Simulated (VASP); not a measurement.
Crystal: Be2B.

```
B Be
1.0
     0.00000    2.33500    2.33500
     2.33500    0.00000    2.33500
     2.33500    2.33500    0.00000
B Be
1 2
Cartesian
  0.0000 0.0000 0.0000
  3.5025 3.5025 3.5025
  1.1675 1.1675 1.1675
```

| Property | Result |
| --- | --- |
| Program | VASP 6.6.1 |
| Task | single point |
| Functional | PBE |
| Potentials or basis | VASP PAW PBE potentials, release 64 (B, Be) |
| Cutoff | 520 eV |
| k mesh | 10 × 10 × 10 |
| Occupations | fermi-dirac, width 0.05 eV |
| Spin | no spin polarisation |

On this cell: pressure -8.4 GPa; largest force zero by symmetry; band gap on the k mesh none (metal or under the smearing width).

The same run follows on a disturbed copy (atoms moved at random, drawn with an rms of 0.05 Å):

```
CELL_PARAMETERS angstrom
0.00000 2.33500 2.33500
2.33500 0.00000 2.33500
2.33500 2.33500 0.00000
ATOMIC_POSITIONS crystal
B 0.00266 0.00331 0.99578
Be 0.76010 0.73973 0.75172
Be 0.25572 0.26328 0.23081
```

Q: What changes?

A: The energy (extrapolated to zero smearing) moves by +2.6 meV/atom; pressure -8.2 GPa; largest force 0.220 eV/Å; band gap on the k mesh none (metal or under the smearing width).

Forces in eV/Å, atoms in the order of the input:
```
B   -0.136  0.024  0.065
Be   0.090 -0.172  0.091
Be   0.046  0.148 -0.156
```

Stress tensor (GPa, compression positive):
```
-8.47 -0.62  0.79
-0.62 -8.01 -0.17
 0.79 -0.17 -8.21
```

Time and hardware: of two timed runs behind this (PBE single point; inputs of 3 atoms), the shorter took 6.6 s of wall time and the longer 54 s, on one MPI rank of Intel Xeon 6975P-C (Granite Rapids). Launch command: `mpirun -np 1 vasp_std > vasp.out`. The hosts were shared, so the times are rough.
